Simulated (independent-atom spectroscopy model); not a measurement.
Simulated without chemical shifts from Dirac-Slater cross sections, dipole angular factors and TPP-2M paths; analyser transmission is flat. The TPP-2M gap parameter is set to 0, which shortens the paths if the solid is an insulator. At this photon energy non-dipole terms are ignored and TPP-2M is extrapolated. Listed are full shells bound by more than 14 eV, with kinetic energy above 150 eV and area above 1 % of the strongest (a doublet is listed only if both partners pass the cuts on binding and kinetic energy, and then whole if its stronger partner passes 1 %); Auger lines and the 2s levels of N, O and F are left out, and shallow levels are bands in real solids. Conditions: photon energy 5414.7 eV, 54.7° between source and analyser; density 3.871 g/cm³.

Task: Every element of the compound shows at least one peak. Which elements are present, and in what ratio?

```csv
binding energy (eV),relative intensity
22.7,1.4
30.8,3.0
32.6,1.7
56.4,2.9
77.5,6.1
79.8,4.4
161.3,14.2
172.4,7.9
202.3,4.7
205.0,3.3
232.3,8.5
360.6,21.0
376.1,11.5
466.6,16.1
685.4,52.3
726.6,32.5
740.5,23.3
1003.0,61.8
1071.0,33.8
1211.0,31.0
2371.0,100.0
2465.0,53.8
2698.0,53.0
```

In this model the signal per atom, relative to the largest, is 0.618 for the peak at 1003.0, 1.00 for the peak at 2371.0, 0.0871 for the peak at 685.4.

Result: CsNbF₆. Assignments: 22.7 Cs 5s, 30.8 Nb 4p3/2, 32.6 Nb 4p1/2, 56.4 Nb 4s, 77.5 Cs 4d5/2, 79.8 Cs 4d3/2, 161.3 Cs 4p3/2, 172.4 Cs 4p1/2, 202.3 Nb 3d5/2, 205.0 Nb 3d3/2, 232.3 Cs 4s, 360.6 Nb 3p3/2, 376.1 Nb 3p1/2, 466.6 Nb 3s, 685.4 F 1s, 726.6 Cs 3d5/2, 740.5 Cs 3d3/2, 1003.0 Cs 3p3/2, 1071.0 Cs 3p1/2, 1211.0 Cs 3s, 2371.0 Nb 2p3/2, 2465.0 Nb 2p1/2, 2698.0 Nb 2s. Intensity over signal per atom gives Cs 61.8/0.618 ≈ 100, Nb 100.0/1.00 ≈ 100, F 52.3/0.0871 ≈ 600, in the ratio 1 : 1 : 6.
